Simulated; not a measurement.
# Notes on Sc2Si2O7

```
O Sc Si
1.0
     3.21394    4.19992    0.00000
     3.21394   -4.19992    0.00000
     1.02295    0.00000   -4.51344
O Sc Si
7 2 2
Direct
  0.39340 0.07820 0.78630
  0.92180 0.60660 0.21370
  0.60660 0.92180 0.21370
  0.07820 0.39340 0.78630
  0.00000 0.00000 0.50000
  0.39340 0.39340 0.27920
  0.60660 0.60660 0.72080
  0.30944 0.69056 0.00000
  0.69056 0.30944 0.00000
  0.22379 0.22379 0.59156
  0.77621 0.77621 0.40844
```

The numbers come from plane-wave PAW DFT: PBEsol, no spin polarisation, 420 eV, 5×5×6 Γ-centred k points, fermi-dirac occupations (width 0.1 eV). Nothing was relaxed.

Q: Is it stable against the elements?

A: -3.23 eV an atom against the elements' usual phases (free molecules for gases, crystals otherwise, with no correction for O₂ or N₂), so it is bound against them; other compounds may still compete. Relaxing would lower it.

Q: Which orbitals make up the band edges?

A: Within 0.7 eV of the edges, the states project mainly on O p (95 %) below the gap and on Sc d (87 %) above it.

Q: What is the band gap?

A: The gap is 4.50 eV, indirect (the least direct gap found is 4.71 eV). A semilocal functional usually gives too small a gap.

Q: What does the stress say?

A: The pressure is 8.4 GPa (compression positive), so with the atoms held at these fractions the cell would first expand; the forces are large, so a full relaxation may end otherwise.

Q: Where is the largest force?

A: The largest is on O6 (and as large on other atoms): 0.88 eV/Å, components (0.48, 0.00, 0.74). It makes 176° with the line to a nearest neighbour, Si10 at 1.61 Å, pointing away from it.

Q: Give the Bader charges.

A: Bader charges in e: Sc +2.08, Si +3.28, O -1.68 to -1.50. In the mean Si gives up most and O takes most.

Origin: a database entry at a rescaled volume.

Time and hardware: the run behind this (11 atoms in its input) needed 3 min (wall time) on one thread (processor not recorded). The program was a development build.
